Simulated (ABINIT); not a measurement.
MnAlGe:

```
Ge Mn Al
1.0
     3.91400    0.00000    0.00000
     0.00000    3.91400    0.00000
     0.00000    0.00000    5.93300
Ge Mn Al
2 2 2
Direct
  0.00000 0.50000 0.72000
  0.50000 0.00000 0.28000
  0.50000 0.50000 0.00000
  0.00000 0.00000 0.00000
  0.00000 0.50000 0.27300
  0.50000 0.00000 0.72700
```

Base run:

| Item | Value |
| --- | --- |
| Program | ABINIT 10.8.3 (patched build) |
| Functional | PBEsol |
| Potentials or basis | JTH PAW PBE v2.0 |
| Cutoff | 707 eV |
| k mesh | 7 × 7 × 5 |
| Occupations | fermi-dirac, width 0.05 eV |
| Spin | collinear spin, ferromagnetic start |
| Starting moments | [0.0, 0.0, 4.0, 4.0, 0.0, 0.0] μB |

Its results: band gap on the k mesh none (metal or under the smearing width); pressure -5.1 GPa; net moment 3.45 μB per cell; site moments Ge -0.05; Mn +1.74; Al -0.02 μB; largest force 0.796 eV/Å.

Task: The run is repeated on the same cell with these changes: k mesh from 7 × 7 × 5 to 4 × 4 × 3. What comes out?

Result: Band gap on the k mesh none (metal or under the smearing width); pressure -5.5 GPa; net moment 3.21 μB per cell; site moments Ge -0.06; Mn +1.65; Al -0.02 μB; largest force 0.649 eV/Å.

Caveats: some runs use coarse meshes; the PAW data sets were made with another functional, which shifts forces and pressure a little.

Wall time of the runs with 6 atoms in the input: PBEsol single point, 4.5 min; PBEsol band structure, 5.9 min. They ran on 4 MPI ranks of Intel Xeon Platinum 8259CL (Skylake/Cascade Lake). Launch command: `mpirun --bind-to none -np 4 abinit run.abi > log 2>&1`. This isn't a like-for-like benchmark. The hosts were shared with other jobs.
